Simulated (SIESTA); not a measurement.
Crystal: TiRh.

```
CELL_PARAMETERS angstrom
2.98800 0.00000 0.00000
0.00000 2.98800 0.00000
0.00000 0.00000 3.35000
ATOMIC_POSITIONS crystal
Rh 0.00000 0.00000 0.00000
Ti 0.50000 0.50000 0.50000
```

- Program: SIESTA 5.4.2
- Task: single point
- Functional: PBE
- Potentials or basis: PseudoDojo 0.4 standard (PBE files)
- Basis: DZP (energy shift 0.003 Ry; two zetas on semicore shells)
- Grid cutoff: 800 Ry
- Energy shift: 0.003 Ry
- k mesh: 9 × 9 × 8
- Occupations: fermi-dirac, width 0.05 eV
- Spin: no spin polarisation

On this cell: pressure 1.4 GPa; largest force under 0.003 eV/Å; band gap on the k mesh none (metal or under the smearing width).

The same run follows on a disturbed copy (atoms moved at random, drawn with an rms of 0.05 Å):

```xyz
2
Lattice="2.9880 0.0000 0.0000 0.0000 2.9880 0.0000 0.0000 0.0000 3.3500" Properties=species:S:1:pos:R:3 pbc="T T T"
Rh   -0.0199    0.0004    0.0289
Ti    1.4587    1.4967    1.7051
```

What changes?

The energy (extrapolated to zero smearing) moves by +0.3 meV/atom; pressure 1.4 GPa; largest force 0.075 eV/Å; band gap on the k mesh none (metal or under the smearing width).

Forces on the atoms (eV/Å):
```
Rh  -0.074  0.011  0.007
Ti   0.071 -0.011 -0.006
```

Stress tensor (GPa, compression positive):
```
 0.60  0.00 -0.01
 0.00  0.71  0.00
-0.01  0.00  2.90
```

Caveats: the basis of atomic orbitals isn't converged, which shifts pressures, moduli and gaps.

Time and hardware: of two timed runs behind this (PBE single point; inputs of 2 atoms), the shorter took 89 s of wall time and the longer 1.7 min, on one thread of Arm Neoverse V1. Launch command: `siesta TiRh.fdf > TiRh.out 2>&1`. The hosts were shared with other jobs.
